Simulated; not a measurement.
AgPt:

```
Pt Ag
1.0
     2.78305    0.00000    0.00000
    -1.39152    2.41019    0.00000
     0.00000    0.00000    4.79511
Pt Ag
1 1
Direct
  0.66667 0.33333 0.00000
  0.00000 0.00000 0.50000
```

The cell comes from a database or a generator and needn't be the stable form of this composition.

* Program: an electronic-structure code
* Task: relaxation of cell and atoms
* Functional: HSE06
* Potentials or basis: built-in PAW
* Cutoff: 420 eV (not typed: the program's choice for these potentials)
* k mesh: 6 × 6 × 3
* Occupations: fermi-dirac, width 0.05 eV
* Spin: no spin polarisation

At the start: volume 16.08 Å³/atom.

Task: Where does the relaxation end?

Result: It ends after 6 steps and the volume is 16.05 Å³/atom (-0.2 %); space group P-6m2 (No. 187, to 0.05 Å).

Step by step:
```
step  energy change (eV)  largest force (eV/Å)  volume (Å³)
   1              0.0000                0.0000        32.16
   2             -0.0039                0.0000        31.88
   3             -0.0055                0.0000        32.19
   4             -0.0057                0.0000        32.08
   5             -0.0057                0.0000        32.09
   6             -0.0056                0.0000        32.09
```

Final structure:
```xyz
2
Lattice="2.8000 0.0000 0.0000 -1.4000 2.4249 0.0000 0.0000 0.0000 4.7269" Properties=species:S:1:pos:R:3 pbc="T T T"
Pt    1.4000    0.8083    0.0000
Ag    0.0000    0.0000    2.3634
```

Caveat: the k mesh is coarse (spacing up to 0.44 Å⁻¹), so the values aren't converged, least of all with exact exchange; the plane-wave basis is chosen anew once the cell has moved, so the energies of steps on either side of that aren't comparable; the PAW data sets come from PBE, with cores solved anew for the run's functional, which leaves a small shift of forces and pressure.

A run of the HSE06 cell relaxation behind this (2 atoms in its input) took 70 s (wall time) on 2 threads of Arm Neoverse V1, with a peak memory of 0.85 GiB. Command: `dft run input.yaml --threads 2 --pin off --max-ram 5632MiB --backend cpu --events-out ev --progress --plain --runs-dir out`. The host was shared with other jobs. The program was a development build.
